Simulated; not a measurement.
**Cu3Pd under changes of volume**

One of the cells (12.561 Å³/atom); the others are scaled copies at fixed shape and fractional positions:

```xyz
4
Lattice="3.6900 0.0000 0.0000 0.0000 3.6900 0.0000 0.0000 0.0000 3.6900" Properties=species:S:1:pos:R:3 pbc="T T T"
Pd    0.0000    0.0000    0.0000
Cu    1.8450    1.8450    0.0000
Cu    1.8450    0.0000    1.8450
Cu    0.0000    1.8450    1.8450
```

```yaml
Program: an electronic-structure code
Functional: PBEsol
Potentials_or_basis: built-in PAW
Cutoff: "420 eV (not typed: the program's choice for these potentials)"
k_mesh: 7 × 7 × 7
Occupations: fermi-dirac, width 0.05 eV
Spin: no spin polarisation
```

| volume (Å³/atom) | energy over the lowest point (meV/atom) | pressure (GPa) |
| --- | --- | --- |
| 11.807 | 7.47 | 6.5 |
| 12.058 | 0.65 | 2.3 |
| 12.310 | 0.00 | -1.4 |
| 12.561 | 4.81 | -4.6 |
| 12.812 | 14.43 | -7.5 |
| 13.063 | 28.29 | -10.0 |
| 13.315 | ? | ? |

Q: What does the run at 13.315 Å³/atom give?

A: Energy over the lowest point 45.87 meV/atom; pressure -12.3 GPa.

Worked out: A Birch-Murnaghan fit of order 3 (a polynomial in V^(-2/3)) to the other rows has its minimum at 12.21 Å³/atom with B0 = V·E''(V) = 177 GPa and B' = 5.0. It gives 45.98 meV/atom at 13.315 Å³/atom, against the run's 45.87, and -dE/dV = -12.3 GPa, against -12.3.

Energies are extrapolated to zero smearing.

Caveats: the PAW data sets come from PBE, with cores solved anew for the run's functional, which leaves a small shift of forces and pressure.

Run times: 7 timed runs behind this (PBEsol single point; inputs of 4 atoms) needed 1.7 to 2.4 s of wall time each (median 1.7 s), on one thread of Intel Xeon at 2.3 GHz. Launch command: `dft run input.yaml --threads 1 --pin off --max-ram 3584MiB --backend cpu --events-out ev --progress --plain --runs-dir out`. The hosts were shared, so the times are rough. The program was a development build.
